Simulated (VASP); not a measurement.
Write the native input for VASP 6.6.1 that does the following.

```yaml
Task: single point
Functional: PBE
Potentials_or_basis: VASP PAW PBE potentials, release 64 (In_d, As)
Cutoff: 520 eV
k_mesh: 7 × 7 × 4
Occupations: gaussian, width 0.016 eV
Spin: no spin polarisation
Further_INCAR_settings: ALGO = Normal; EDIFF = 1e-06; NBANDS = 26
```

The structure of InAs lies in POSCAR:

```
InAs
1.0
    4.3113997005      0.0000000000      0.0000000000
   -2.1556998503      3.7337816665      0.0000000000
    0.0000000000      0.0000000000      7.0887855800
In As
2 2
Direct
    0.3333333333      0.6666666667      0.0005881400
    0.6666666667      0.3333333333      0.5005881400
    0.3333333333      0.6666666667      0.3749118600
    0.6666666667      0.3333333333      0.8749118600
```

Measurements of this composition are mostly on another form, of space group No. 216.

The input as run:

INCAR

```
SYSTEM = InAs
PREC = Accurate
ENCUT = 520
EDIFF = 1E-6
ISMEAR = 0
SIGMA = 0.016
LREAL = .False.
LASPH = .True.
NELM = 60
ALGO = Normal
ISIF = 2
LWAVE = .False.
LCHARG = .True.
GGA = PE
LELF = .True.
LVHAR = .True.
NBANDS = 26
```

KPOINTS

```
regular mesh
0
Gamma
  7 7 4
  0 0 0
```

Potentials or basis: VASP PAW PBE potentials, release 64 (In_d, As).

Launch:

```sh
$ cat potpaw_PBE.64/In_d/POTCAR potpaw_PBE.64/As/POTCAR > POTCAR
$ mpirun -np 1 vasp_std > vasp.out
```

Results of the run:

```json
{
  "Pressure": "2.0 GPa",
  "Largest force": "0.010 eV/Å",
  "Band gap on the k mesh": "none (metal or under the smearing width)"
}
```

Caveat: this crystal is a semiconductor, whose small gap the functional closes, so the metal is an error of the method.

It took 29 s on 1 thread of AMD EPYC 9R45 96-Core Processor (Zen 5), on a shared host, peak memory 0.22 GiB.
